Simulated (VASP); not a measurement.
Crystal: CoIr.

```
Co Ir
1.0
     2.67464    0.00000    0.00000
    -1.33732    2.31631    0.00000
     0.00000    0.00000    4.10252
Co Ir
1 1
Direct
  0.00000 0.00000 0.00000
  0.66667 0.33333 0.50000
```

The cell comes from a database or a generator and needn't be the stable form of this composition.

```yaml
Program: VASP 6.6.1
Task: relaxation of cell and atoms
Functional: PBE
Potentials_or_basis: VASP PAW PBE potentials, release 64 (Co, Ir)
Cutoff: 600 eV
k_mesh: 9 × 9 × 4
Occupations: gaussian, width 0.1 eV
Spin: collinear spin, typed start
Starting_moments: "[3.0, 1.0] μB"
```

At the start: pressure 5.7 GPa; volume 12.71 Å³/atom.

How do energy, volume and symmetry change on relaxing?

Over 4 steps the energy falls by 6.1 meV/atom and the volume is 13.00 Å³/atom (+2.3 %); space group P-6m2 (No. 187, to 0.05 Å); moment 1.95 μB per cell.

The path:
```tsv
step	energy change (eV)	largest force (eV/Å)	pressure (GPa)	volume (Å³)
1	0.0000	0.0000	5.70	25.42
2	0.0252	0.0000	-10.03	27.12
3	-0.0109	0.0000	-0.38	26.00
4	-0.0122	0.0000	-0.01	25.99
```

Final structure:
```
CELL_PARAMETERS angstrom
2.68222 0.00000 0.00000
-1.34111 2.32287 0.00000
0.00000 0.00000 4.17163
ATOMIC_POSITIONS crystal
Co 0.00000 0.00000 0.00000
Ir 0.66667 0.33333 0.50000
```

Caveat: the k mesh is coarse (spacing up to 0.38 Å⁻¹), so the values aren't converged.

Cost: the PBE cell relaxation behind this (2 atoms in its input) took 86 s (wall time) on one MPI rank of AMD EPYC 9R45 (Zen 5). Launch command: `mpirun -np 1 vasp_std > vasp.out`. The host was shared with other jobs, which can slow a run.
